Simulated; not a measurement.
**NbRu (Pm-3m)**

The calculation used DFT r2SCAN, scalar-relativistic, plane waves, PAW.

Settings: cutoff 500 eV, Γ-centred mesh 14×14×14 on the computed 2-atom cell, Gaussian smearing of 0.10 eV; no spin polarisation.

The structure is relaxed at this level of theory with its symmetry kept. Whether it is the stable form of this composition wasn't checked.

Space group Pm-3m (No. 221). a = 3.159 Å, b = 3.159 Å, c = 3.159 Å, α = 90.00°, β = 90.00°, γ = 90.00°
```
atom site symmetry x y z
  Nb    1a m-3m  0.0000  0.0000  0.0000
  Ru    1b m-3m  0.5000  0.5000  0.5000
```

```
Space group                                                       : Pm-3m (No. 221)
Volume per atom                                                   : 15.76 Å³
Formation energy from the elements' standard states (uncorrected) : -0.201 eV/atom
Generalised Kohn–Sham band gap                                    : none (metal)
Density of states at the Fermi level                              : 3.03 states/eV per cell
Löwdin character within 0.5 eV of the Fermi level                 : Nb 4d 52 %, Ru 4d 43 %
Bulk modulus                                                      : 248 GPa
Its pressure derivative                                           : 4.3
Bader charges (e)                                                 : Nb (1 in the cell) 1.13, Ru (1 in the cell) -1.13
```

Time and hardware: 11 of the runs behind this needed 8.5 to 50 s of wall time each (median 16 s), on 1 to 4 threads of Arm Neoverse V1 or Intel Xeon at 2.5 GHz (Skylake/Cascade Lake), where recorded. For example: r2SCAN single point (8 runs), 8.5 to 33 s each on one thread; r2SCAN cell relaxation, 50 s on one thread. Each time covers all that its run computed. Some hosts were shared with other jobs. The program was a development build.
